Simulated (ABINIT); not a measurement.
The system is CaH2O2 (Portlandite).

```xyz
5
Lattice="3.5890 0.0000 0.0000 -1.7945 3.1082 0.0000 0.0000 0.0000 4.9110" Properties=species:S:1:pos:R:3 pbc="T T T"
Ca    0.0000    0.0000    0.0000
O     1.7945    1.0361    1.1497
O     0.0000    2.0721    3.7613
H     1.7945    1.0361    2.1044
H     0.0000    2.0721    2.8066
```

Base run:

* Program: ABINIT 10.8.3 (patched build)
* Functional: PBEsol
* Potentials or basis: PseudoDojo NC SR PBEsol v0.4.1 standard
* Cutoff: 1143 eV
* k mesh: 9 × 9 × 6
* Occupations: fermi-dirac, width 0.05 eV
* Spin: no spin polarisation

Its results: band gap on the k mesh 4.10 eV, direct; pressure -0.3 GPa; largest force 0.910 eV/Å.

Task: The run is repeated on the same cell with these changes: functional from PBEsol to r2SCAN; potentials or basis from PseudoDojo NC SR PBEsol v0.4.1 standard to JTH PAW PBE v2.0; cutoff from 1143 eV to 816 eV. What comes out?

Result: Band gap on the k mesh 4.87 eV, direct; pressure 0.0 GPa; largest force 0.536 eV/Å.

Caveats: the atomic spheres overlap (some runs); the PAW data sets were made with another functional, which shifts forces and pressure a little (some runs).

Wall times with 5 atoms in the input: PBEsol band structure, 52 s; r2SCAN band structure, 87 s. They ran on 4 MPI ranks of Intel Xeon 6975P-C (Granite Rapids). Launch command: `mpirun --bind-to none -np 4 abinit run.abi > log 2>&1`. Each time covers all that its run computed. The hosts were shared with other jobs.
